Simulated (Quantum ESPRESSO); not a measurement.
# Te2Pd (Merenskyite) (P-3m1) in Quantum ESPRESSO: equation of state, part 2 of 2

Quantum ESPRESSO 7.5. The steps go on from the part before.

## 6. Single point, PBE, 24.59 Å³/atom

Input file pw.in:

```
&CONTROL
  calculation = 'scf'
  prefix = 'pwscf'
  outdir = './tmp'
  pseudo_dir = './pseudo'
  tprnfor = .true.
  tstress = .true.
  disk_io = 'nowf'
/
&SYSTEM
  ibrav = 0
  nat = 3
  ntyp = 2
  ecutwfc = 60
  ecutrho = 440
  nbnd = 22
  occupations = 'smearing'
  smearing = 'fd'
  degauss = 0.00367493
/
&ELECTRONS
  conv_thr = 6d-10
  electron_maxstep = 120
  mixing_beta = 0.5
/
ATOMIC_SPECIES
Te   127.6000 Te_pbe_v1.uspp.F.UPF
Pd   106.4200 Pd_ONCV_PBE-1.0.oncvpsp.upf
CELL_PARAMETERS angstrom
   4.0632325671    0.0000000000    0.0000000000
  -2.0316162836    3.5188626247    0.0000000000
   0.0000000000    0.0000000000    5.1601493337
ATOMIC_POSITIONS crystal
Te     0.6666666667    0.3333333333    0.7500000000
Te     0.3333333333    0.6666666667    0.2500000000
Pd     0.0000000000    0.0000000000    0.0000000000
K_POINTS automatic
8 8 5 0 0 0
```

Potentials or basis: SSSP 1.3 efficiency PBE.

The run is started by

```console
> OMP_NUM_THREADS=1 pw.x -in pw.in > pw.out
```

pw.out:

```text
This program is part of the open-source Quantum ESPRESSO suite
     for quantum simulation of materials; please cite
         "P. Giannozzi et al., J. Phys.:Condens. Matter 21 395502 (2009);
         "P. Giannozzi et al., J. Phys.:Condens. Matter 29 465901 (2017);
         "P. Giannozzi et al., J. Chem. Phys. 152 154105 (2020);
     in publications or presentations arising from this work. More details at

     Message from routine setup:
     using ibrav=0 with symmetry is DISCOURAGED, use correct ibrav instead

     G-vector sticks info
     --------------------
     sticks:   dense  smooth     PW     G-vecs:    dense   smooth      PW
     Sum        1789     967    283                77621    31291    4843

     Using Slab Decomposition

     bravais-lattice index     =            0
     lattice parameter (alat)  =       7.6784  a.u.
     unit-cell volume          =     497.8894 (a.u.)^3
     number of atoms/cell      =            3
     number of atomic types    =            2
     number of electrons       =        30.00
     number of Kohn-Sham states=           22
     kinetic-energy cutoff     =      60.0000  Ry
     charge density cutoff     =     440.0000  Ry
     scf convergence threshold =      6.0E-10
     mixing beta               =       0.5000
     number of iterations used =            8  plain     mixing
     Exchange-correlation= PBE
                           (   1   4   3   4   0   0   0)

     celldm(1)=   7.678397  celldm(2)=   0.000000  celldm(3)=   0.000000
     celldm(4)=   0.000000  celldm(5)=   0.000000  celldm(6)=   0.000000

     crystal axes: (cart. coord. in units of alat)
               a(1) = (   1.000000   0.000000   0.000000 )
               a(2) = (  -0.500000   0.866025   0.000000 )
               a(3) = (   0.000000   0.000000   1.269962 )

     reciprocal axes: (cart. coord. in units 2 pi/alat)
               b(1) = (  1.000000  0.577350 -0.000000 )
               b(2) = (  0.000000  1.154701  0.000000 )
               b(3) = (  0.000000 -0.000000  0.787425 )

     PseudoPot. # 1 for Te read from file:
     Te_pbe_v1.uspp.F.UPF
     Pseudo is Ultrasoft + core correction, Zval =  6.0
     Generated by new atomic code, or converted to UPF format
     Using radial grid of  891 points,  5 beta functions with:
                l(1) =   0
                l(2) =   0
                l(3) =   1
                l(4) =   1
                l(5) =   2
     Q(r) pseudized with  6 coefficients,  rinner =    1.800   1.800   1.800
                                                       1.800   1.800

     PseudoPot. # 2 for Pd read from file:
     Pd_ONCV_PBE-1.0.oncvpsp.upf
     Pseudo is Norm-conserving, Zval = 18.0
     Generated using ONCVPSP code by D. R. Hamann
     Using radial grid of 1410 points,  6 beta functions with:
                l(1) =   0
                l(2) =   0
                l(3) =   1
                l(4) =   1
                l(5) =   2
                l(6) =   2

     atomic species   valence    mass     pseudopotential
     Te                6.00   127.60000     Te( 1.00)
     Pd               18.00   106.42000     Pd( 1.00)

     12 Sym. Ops., with inversion, found

   Cartesian axes

     site n.     atom                  positions (alat units)
         1        Te     tau(   1) = (   0.5000000   0.2886751   0.9524712  )
         2        Te     tau(   2) = (  -0.0000000   0.5773503   0.3174904  )
         3        Pd     tau(   3) = (   0.0000000   0.0000000   0.0000000  )

     number of k points=    40  Fermi-Dirac smearing, width (Ry)=  0.0037
                       cart. coord. in units 2pi/alat
        k(    1) = (   0.0000000   0.0000000   0.0000000), wk =   0.0062500
        k(    2) = (   0.0000000   0.0000000   0.1574851), wk =   0.0125000
        k(    3) = (   0.0000000   0.0000000   0.3149702), wk =   0.0125000
        k(    4) = (   0.0000000   0.1443376   0.0000000), wk =   0.0375000
        k(    5) = (   0.0000000   0.1443376   0.1574851), wk =   0.0375000
        k(    6) = (   0.0000000   0.1443376   0.3149702), wk =   0.0375000
[... 32 lines left out ...]
        k(   39) = (  -0.1250000   0.5051815  -0.1574851), wk =   0.0750000
        k(   40) = (  -0.1250000   0.5051815  -0.3149702), wk =   0.0750000

     Dense  grid:    77621 G-vectors     FFT dimensions: (  54,  54,  72)

     Smooth grid:    31291 G-vectors     FFT dimensions: (  40,  40,  50)

     Initial potential from superposition of free atoms

     starting charge      29.9992, renormalised to      30.0000
     Starting wfcs are   18 randomized atomic wfcs +    4 random wfcs

     Self-consistent Calculation

     iteration #  1     ecut=    60.00 Ry     beta= 0.50
     Davidson diagonalization with overlap
     ethr =  1.00E-02,  avg # of iterations =  5.4

     total energy              =    -306.02130556 Ry
     estimated scf accuracy    <       0.50392445 Ry

     iteration #  2     ecut=    60.00 Ry     beta= 0.50
     Davidson diagonalization with overlap
     ethr =  1.68E-03,  avg # of iterations =  2.0
[... 57 lines left out ...]
     total energy              =    -306.26471780 Ry
     estimated scf accuracy    <          3.4E-09 Ry

     iteration # 11     ecut=    60.00 Ry     beta= 0.50
     Davidson diagonalization with overlap
     ethr =  1.14E-11,  avg # of iterations =  1.4

     End of self-consistent calculation

          k = 0.0000 0.0000 0.0000 (  3925 PWs)   bands (ev):

   -75.0418 -40.8145 -40.8145 -40.6868  -3.2531   0.0245   4.2238   4.9803
     4.9803   6.7638   6.7638   7.9999  10.0970  10.0970  11.1229  11.1229
    12.0387  13.2894  15.4710  16.6321  16.6321  20.0320

          k = 0.0000 0.0000 0.1575 (  3900 PWs)   bands (ev):

   -75.0418 -40.8145 -40.8145 -40.6869  -3.0724  -0.5096   4.8907   5.0060
     5.0060   6.7516   6.7516   8.0525   9.8305   9.8305  11.2001  11.5052
    11.5052  13.6357  15.9970  16.2410  16.2410  19.0395
[... 55 lines left out ...]
          k = 0.0000 0.4330 0.3150 (  3905 PWs)   bands (ev):

   -75.0417 -40.8178 -40.8153 -40.6864  -1.6586  -1.0191   4.1198   4.9368
     5.3741   6.7180   6.7482   7.3223   7.6010   8.4925  10.2859  10.7652
    10.8721  14.4272  15.3227  18.4717  19.0919  19.3728

          k = 0.0000-0.5774 0.0000 (  3906 PWs)   bands (ev):

   -75.0417 -40.8183 -40.8154 -40.6862  -1.5713  -1.0339   4.4579   5.6434
     5.9260   6.8977   6.9692   7.0583   7.1487   7.4094   7.8607  10.4493
    12.6185  14.0065  16.1350  16.4691  16.7614  21.1182

          k = 0.0000-0.5774 0.1575 (  3894 PWs)   bands (ev):

   -75.0417 -40.8183 -40.8154 -40.6862  -1.4996  -1.0346   4.2205   5.5468
     5.5486   6.7012   6.9529   7.0446   7.3194   7.4414   8.5962  11.2092
    11.8755  14.1930  14.8330  17.5778  18.5754  20.5518

          k = 0.0000-0.5774 0.3150 (  3888 PWs)   bands (ev):

   -75.0417 -40.8183 -40.8154 -40.6863  -1.3481  -1.0687   3.8996   5.0394
     5.4281   6.4715   6.9484   7.0490   7.3660   7.9591   9.7099  10.8723
    11.6322  14.8397  15.0475  17.9136  18.9171  19.6659

          k = 0.1250 0.2165 0.0000 (  3923 PWs)   bands (ev):

   -75.0417 -40.8160 -40.8150 -40.6866  -2.8060  -0.2214   4.7290   5.2246
     5.2950   6.4665   6.5309   7.5636   8.2831   8.4855  10.7488  11.1768
    11.9556  15.1735  15.3626  17.1745  17.9298  18.0188
[... 115 lines left out ...]
          k = 0.0000 0.4330-0.3150 (  3905 PWs)   bands (ev):

   -75.0417 -40.8178 -40.8153 -40.6864  -1.5090  -1.2195   4.3160   5.0787
     5.4469   6.6332   6.6701   7.2623   7.4286   8.3263   9.4129  11.0422
    11.7977  14.8358  15.5376  17.5258  18.9706  19.1908

          k =-0.1250 0.3608-0.1575 (  3904 PWs)   bands (ev):

   -75.0417 -40.8172 -40.8154 -40.6864  -2.1190  -0.7292   4.8060   5.3690
     5.6893   6.2039   6.4709   7.2208   7.6000   8.3871   8.8309  11.2248
    12.2440  15.3547  15.7797  16.5331  17.8721  18.4520

          k =-0.1250 0.3608-0.3150 (  3912 PWs)   bands (ev):

   -75.0417 -40.8172 -40.8154 -40.6864  -1.7257  -1.1829   4.5008   5.0456
     5.7244   6.3058   6.7059   7.3215   7.7791   8.4461   9.2873  10.7256
    12.3164  15.4831  15.9399  17.1977  18.0026  18.8779

          k =-0.1250 0.5052-0.1575 (  3894 PWs)   bands (ev):

   -75.0417 -40.8180 -40.8157 -40.6863  -1.5403  -0.9953   4.5005   5.3371
     5.9542   6.0575   6.6038   7.0395   7.2464   7.8394   8.7556  10.9387
    11.8801  14.8191  15.5939  16.9133  18.9105  19.5367

          k =-0.1250 0.5052-0.3150 (  3905 PWs)   bands (ev):

   -75.0417 -40.8180 -40.8157 -40.6863  -1.2735  -1.1689   4.1866   4.8939
     5.7128   6.3752   6.6865   7.0477   7.1871   7.9383   8.9971  11.1171
    12.4231  15.3252  15.7412  17.6787  18.8709  19.0003

     the Fermi energy is    10.3290 ev

!    total energy              =    -306.26471780 Ry
     estimated scf accuracy    <          1.3E-10 Ry
     smearing contrib. (-TS)   =      -0.00110119 Ry
     internal energy E=F+TS    =    -306.26361661 Ry

     The total energy is F=E-TS. E is the sum of the following terms:
     one-electron contribution =    -185.74806459 Ry
     hartree contribution      =     104.29916416 Ry
     xc contribution           =     -53.79434171 Ry
     ewald contribution        =    -171.02037446 Ry

     convergence has been achieved in  11 iterations

     Forces acting on atoms (cartesian axes, Ry/au):

     atom    1 type  1   force =    -0.00000000    0.00000000   -0.03510473
     atom    2 type  1   force =     0.00000000    0.00000000    0.03510473
     atom    3 type  2   force =     0.00000000    0.00000000    0.00000000

     Total force =     0.049646     Total SCF correction =     0.000011

     Computing stress (Cartesian axis) and pressure

          total   stress  (Ry/bohr**3)                   (kbar)     P=       55.79
   0.00040929   0.00000000  -0.00000000           60.21        0.00       -0.00
   0.00000000   0.00040929   0.00000000            0.00       60.21        0.00
   0.00000000  -0.00000000   0.00031909            0.00       -0.00       46.94

=------------------------------------------------------------------------------=
   JOB DONE.
=------------------------------------------------------------------------------=
```

Wall time 62 s (1 thread of Arm Neoverse V1, shared host); peak memory 0.26 GiB.

What came out:

* Free energy: -4166.9438 eV
* Pressure: 5.6 GPa
* Largest force: 0.903 eV/Å
* Band gap on the k mesh: none (metal or under the smearing width)

Caveat: the cell's inner coordinates are idealised or old, which leaves forces on the atoms.

## 7. Single point, PBE, 25.08 Å³/atom

Edit pw.in of step 6 so:

```diff
@@ -29,5 +29,5 @@
 CELL_PARAMETERS angstrom
-   4.0632325671    0.0000000000    0.0000000000
-  -2.0316162836    3.5188626247    0.0000000000
-   0.0000000000    0.0000000000    5.1601493337
+   4.0896179335    0.0000000000    0.0000000000
+  -2.0448089668    3.5417130222    0.0000000000
+   0.0000000000    0.0000000000    5.1936577359
 ATOMIC_POSITIONS crystal
```

The run is started by

```console
> OMP_NUM_THREADS=1 pw.x -in pw.in > pw.out
```

Run time: 67 s. Hardware: 1 thread of Arm Neoverse V1, shared host; peak memory 0.27 GiB.

Results (log left out):

| Property | Result |
| --- | --- |
| Free energy | -4166.9854 eV |
| Pressure | 3.6 GPa |
| Largest force | 0.715 eV/Å |
| Band gap on the k mesh | none (metal or under the smearing width) |

Caveat: the cell's inner coordinates are idealised or old, which leaves forces on the atoms.

## 8. Single point, PBE, 25.56 Å³/atom

Edit pw.in of step 7 so:

```diff
@@ -29,5 +29,5 @@
 CELL_PARAMETERS angstrom
-   4.0896179335    0.0000000000    0.0000000000
-  -2.0448089668    3.5417130222    0.0000000000
-   0.0000000000    0.0000000000    5.1936577359
+   4.1156671577    0.0000000000    0.0000000000
+  -2.0578335789    3.5642723121    0.0000000000
+   0.0000000000    0.0000000000    5.2267392503
 ATOMIC_POSITIONS crystal
```

The run is started by

```console
> OMP_NUM_THREADS=1 pw.x -in pw.in > pw.out
```

Wall time 68 s (1 thread of Arm Neoverse V1, shared host); peak memory 0.27 GiB.

The run converged. Its results:

```yaml
Free_energy: -4167.0102 eV
Pressure: 1.9 GPa
Largest_force: 0.544 eV/Å
Band_gap_on_the_k_mesh: none (metal or under the smearing width)
```

Caveat: the cell's inner coordinates are idealised or old, which leaves forces on the atoms.

## 9. Equation of state, PBE

Potentials or basis: SSSP 1.3 efficiency PBE.

This step only gathers the single runs of the series.

What came out:

```yaml
Equilibrium_volume: "26.14 Å³/atom (rough: see the caveat)"
Bulk_modulus_at_fixed_shape_and_positions: 79 GPa (rough)
```

Energy against volume, from the lowest point:
| volume (Å³/atom) | energy (meV/atom) |
| --- | --- |
| 22.664 | 148.27 |
| 23.147 | 104.47 |
| 23.629 | 69.45 |
| 24.111 | 42.29 |
| 24.593 | 22.15 |
| 25.075 | 8.27 |
| 25.558 | 0.00 |

Caveat: the minimum lies near or beyond the end of the volumes run; the cell was scaled at fixed shape and fractional positions, which overstates the stiffness of a crystal with free parameters, most of all of layers and chains; the cell's inner coordinates are idealised or old, which leaves forces on the atoms. Spin-orbit coupling is left out, which matters for the levels of Te.
